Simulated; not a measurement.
# TaC (Fm-3m): single point with PBE+D4

Aim: the single point of TaC with PBE+D4.

Everything below comes from runs of the program. Logs are shortened: lines on timing, memory, paths and dates and some standing lists are left out, and cuts for length are marked.

## Step 1: Starting point

Symmetry: Fm-3m, No. 225, cubic system. The conventional cell has a = 4.446 Å, b = 4.446 Å, c = 4.446 Å, α = 90.00°, β = 90.00°, γ = 90.00°. Ta (site symmetry m-3m) has 6 C at 2.22 Å as nearest neighbours. C (site symmetry m-3m) is surrounded by 6 Ta at 2.22 Å.

## Step 2: Single point, PBE+D4

Input file input.yaml:

```yaml
crystal:
  lattice:
    - [0.0, 2.223, 2.223]
    - [2.223, 0.0, 2.223]
    - [2.223, 2.223, 0.0]
  atoms:
    - { symbol: Ta, position: [0.0, 0.0, 0.0] }
    - { symbol: C, position: [0.5, 0.5, 0.5] }
hamiltonian:
  xc: pbe
  pseudopotentials: { kind: paw }
  dispersion: d4
kpoints:
  mp_grid: { grid: [10, 10, 10] }
scf:
  occupations: { method: fermi_dirac, width: 0.1 }
output:
  forces: true
  stress: true
  eigenvalues: true
  write_density: true
  write_potential: true
  elf: true
  volumetric_format: npy
```

Potentials or basis: built-in PAW.

The run is started by

```bash
> dft run input.yaml --threads 2 --pin off --max-ram 5632MiB --backend cpu --events-out ev --progress --plain --runs-dir out
```

Log:

```text
Warning: RAYON_NUM_THREADS=2 ignored (pool sized by the plan → 2); use --threads N
Engine: dft, x86_64-unknown-linux-gnu
Pseudopotentials: kind: paw
Pseudopotential: Ta, paw, valence charge 13, recommended cutoff 420 eV (normal), Ta.paw
Pseudopotential: C, paw, valence charge 4, recommended cutoff 420 eV (normal), C.paw
Functional definition: PBE
  parameter kappa = 0.804
  parameter beta = 0.06672455060314922
  exchange = pbe_x(kappa = kappa, mu = beta*pi^2/3)
  correlation = pbe_c(beta = beta)
Crystal: 2 atoms, lattice volume = 21.971 Å³
Basis set: ecut = 420 eV, 411 PW (Γ), exchange–correlation on 48×48×48 points (8 copies of the dense FFT grid, shifted against one another)
Bands: 13, of which v1, the nominal top of the filled ones, is band 9 counted from 1 (8 counted from 0)
Symmetry: 48 space group operations
Space group: Fm-3m (ITA 225), of the structure as read, at distance tolerance 2.8e-5 Å
k-points: 47 of 1000
Non-local potential: Ta, projectors of the file, l = 0: 3, l = 1: 2, l = 2: 2, l = 3: 1
Non-local potential: C, projectors of the file, l = 0: 2, l = 1: 2, l = 2: 1
PAW form: soft (Blöchl's): semilocal exchange-correlation on the pseudo side does not see the compensation charge
PAW one-centre angular grid: Ta, 590 points (default); XC on 64 Gauss nodes
PAW one-centre angular grid: C, 110 points (default); XC on 64 Gauss nodes
Initial density: superposition of atomic densities (neutral atoms: chi_scale 0, normalization atom), corrected by the library's trained network
Initial wavefunctions: pseudopotential atomic-orbital guess
Functional: x = pbe(κ = 0.804, μ = 0.2195149727645171), c = pbe(β = 0.06672455060314922)
SCF iter   1: F=—  HF=-10184.991743 eV  |F-HF|=—  |Δ(HF+E_count)|=         —  Δρ=1.80e-3  dr2=3.86e-4  ethr=1.77e-3  ⟨swp⟩=5.5  Hψ=7294  notcnv=0  defer=36
automatic band count: the SCF goes on with 17 bands, as 13 were too few: the levels above may hold too much charge
preconditioner: auto → none  [metal: Δε(μ)=0.192 eV  Ē_g=14.743 eV  σ=0.100 eV  W_gap=0.44  n_scr=8 (ndim 8)  ℏωp=23.8 eV  f_vac=0.000  D(μ)=0.40/eV (n_scr^D=0)  sad-step TF]
SCF iter   2: F=—  HF=-10184.991557 eV  |F-HF|=—  |Δ(HF+E_count)|=   1.86e-4  Δρ=1.26e-3  dr2=2.60e-4  ethr=2.27e-6  ⟨swp⟩=2.1  Hψ=1386  notcnv=0  defer=38
SCF iter   3: F=—  HF=-10184.991621 eV  |F-HF|=—  |Δ(HF+E_count)|=   6.43e-5  Δρ=2.80e-4  dr2=8.46e-6  ethr=1.53e-6  ⟨swp⟩=2.2  Hψ=892  notcnv=0  defer=38
SCF iter   4: F=—  HF=-10184.991620 eV  |F-HF|=—  |Δ(HF+E_count)|=   1.20e-6  Δρ=7.77e-5  dr2=5.68e-7  ethr=4.98e-8  ⟨swp⟩=2.0  Hψ=862  notcnv=0  defer=38
iter 5 did not close the SCF: its close was put off for the readings that it lacked (scf_convergence_deferred on its scf_iter line)
SCF iter   5: F=-10184.991620 eV  HF=-10184.991620 eV  |F-HF|=1.20e-8  |Δ(HF+E_count)|=   2.89e-8  Δρ=1.27e-5  dr2=2.06e-8  ethr=3.34e-9  ⟨swp⟩=1.6  Hψ=823  notcnv=0  defer=38
SCF iter   6: F=-10184.991620 eV  HF=-10184.991620 eV  |F-HF|=2.16e-10  |Δ(HF+E_count)|=   4.61e-9  Δρ=1.13e-6  dr2=3.04e-10  ethr=1.21e-10  ⟨swp⟩=8.9  Hψ=4314  notcnv=0
SCF 1 converged in 6 iterations: F = -10184.991620 eV  dr2 = 3.04e-10
SCF converged after 6 iterations
Free energy (F): -10184.991620 eV
Harris-Foulkes:  -10184.991620 eV  (|F-HF|=2.16e-10)
Internal energy: -10184.977145 eV  (E = F + TS)
E sigma→0 (E₀):  -10184.984382 eV
Entropy (-TS):   -0.014475 eV (-7.238 meV/atom)
Fermi energy:    20.138561 eV
--- Per-component energies (eV) ---
  E_band       = -62.013338
  E_kinetic    = 457.759082
  E_local      = -548.812329  (includes V_loc(G=0)·N_el)
  E_nonlocal   = 41.116307
  E_hartree    = 187.072961
  E_xc         = -268.375900
  E_vxc        = -266.106331  (∫ρ·V_xc dr)
  E_paw        = -8496.040780  (= ΣΔE_a)
  E_vpaw       = -120.115985  (= ΣTr[D̂ρ^β])
  E_aug_tail   = 0.000142  (compensation charges beyond the density's cutoff)
  E_ewald      = -1557.098026
  E_disp       = -0.598602  (pairwise vdW)
  E_smearing   = -0.014475  (= −TS)
  E_closure    = 0.000000  (closes the sum)
  Σ components = -10184.991620   (vs F -10184.991620, Δ=0.00e0)
--- Forces (eV/Å), atoms counted from 1 ---
  atom   1  Ta    -0.00000000    -0.00000000    -0.00000000
  atom   2  C      0.00000000    -0.00000000    -0.00000000
  max |Σ_I F_I| component: 4.27e-30 eV/Å
--- Stress (GPa, compression-positive) ---
        2.333628       0.000000      -0.000000
        0.000000       2.333628       0.000000
       -0.000000      -0.000000       2.333628
  P = ⅓ Tr σ = 2.3336 GPa (23.336 kbar)
--- Band table (eV; the first three rows and the last of 47) ---
  k-point 0: bands = ["-48.5687", "-14.8386", "-14.8386", "-14.8386", "5.3143", "18.8180", "18.8180", "18.8180", "19.6600", "19.6600", "19.6600", "20.8318", "20.8318", "26.7674", "30.0036", "44.1435", "44.1435"]
  k-point 1: bands = ["-48.5642", "-14.9128", "-14.8460", "-14.8460", "5.5949", "17.6049", "18.0501", "18.0501", "19.3660", "19.3660", "20.3004", "22.4538", "22.4538", "27.2943", "30.7015", "41.4045", "42.5591"]
  k-point 2: bands = ["-48.5522", "-15.1026", "-14.8653", "-14.8653", "6.3825", "15.8084", "16.6270", "16.6270", "20.0744", "20.0744", "20.8755", "24.7750", "24.7750", "28.3814", "32.3264", "38.3961", "39.4946"]
  k-point 46: bands = ["-48.5048", "-15.3558", "-15.2335", "-15.1042", "8.1971", "15.1135", "15.1415", "15.2010", "20.8324", "22.6795", "24.3200", "25.0407", "26.7143", "32.0145", "32.8797", "34.5194", "37.0120"]
```

Run time: 0.62 s. Hardware: 2 threads of Intel Xeon 6975P-C (Granite Rapids), shared host; peak memory 0.33 GiB.

What came out:

- Free energy: -10184.9916 eV
- Pressure: 2.3 GPa
- Band gap on the k mesh: none (metal or under the smearing width)

Caveat: the pressure holds a Pulay correction of +0.3 GPa for the finite cutoff; pairwise dispersion overbinds metals, which lowers pressure and volume. Spin-orbit coupling is left out, which matters for the levels of Ta.
